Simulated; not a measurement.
Input and command of a calculation (plane waves; scalar-relativistic PAW potentials unless the input names others):

```yaml
crystal:
  lattice:
    - [3.9728328906, 0.0003398632, -0.0005068676]
    - [1.9851062742, 3.4419064436, -0.0011316872]
    - [0.0151741276, 0.0258002968, 9.8668949248]
  atoms:
    - { symbol: In, position: [0.3332059012, 0.3341390524, 0.8106064611] }
    - { symbol: In, position: [0.6667940988, 0.6658609476, 0.1893935389] }
    - { symbol: Se, position: [0.0, 0.0, 0.0] }
    - { symbol: Se, position: [0.3334184067, 0.3315046094, 0.3236575861] }
    - { symbol: Se, position: [0.6665815933, 0.6684953906, 0.6763424139] }
basis:
  ecutwfc: 500
kpoints:
  mp_grid: { grid: [10, 10, 4] }
hamiltonian:
  XC: r2scan
scf:
  occupations: { method: gaussian, width: 0.02 }
  max_iter: 80
output:
  forces: true
  eigenvalues: true
  stress: true
```

```bash
dft run input.yaml --threads 1 --pin off --max-ram 3072MiB --backend cpu --events-out ev --progress --plain --runs-dir out
```

Question: What is wrong with this input?

Answer: The program refuses it, because of a misspelt key (the key hamiltonian.xc typed as XC). With the key spelt rightly it is accepted.

Abridged log:
```
Error: YAML parse error: error: line 17 column 3: unknown field `XC`, expected one of xc, dispersion, noncollinear_xc, pseudopotentials, hubbard, deformation_potential_offset, integrals
  --> <input>:17:3
   |
15 |   mp_grid: { grid: [10, 10, 4] }
16 | hamiltonian:
17 |   XC: r2scan
   |   ^ unknown field `XC`, expected one of xc, dispersion, noncollinear_xc, pseudopotentials, hubbard, deformation_potential_offset, integrals
18 | scf:
19 |   occupations: { method: gaussian, width: 0.02 }
   |
```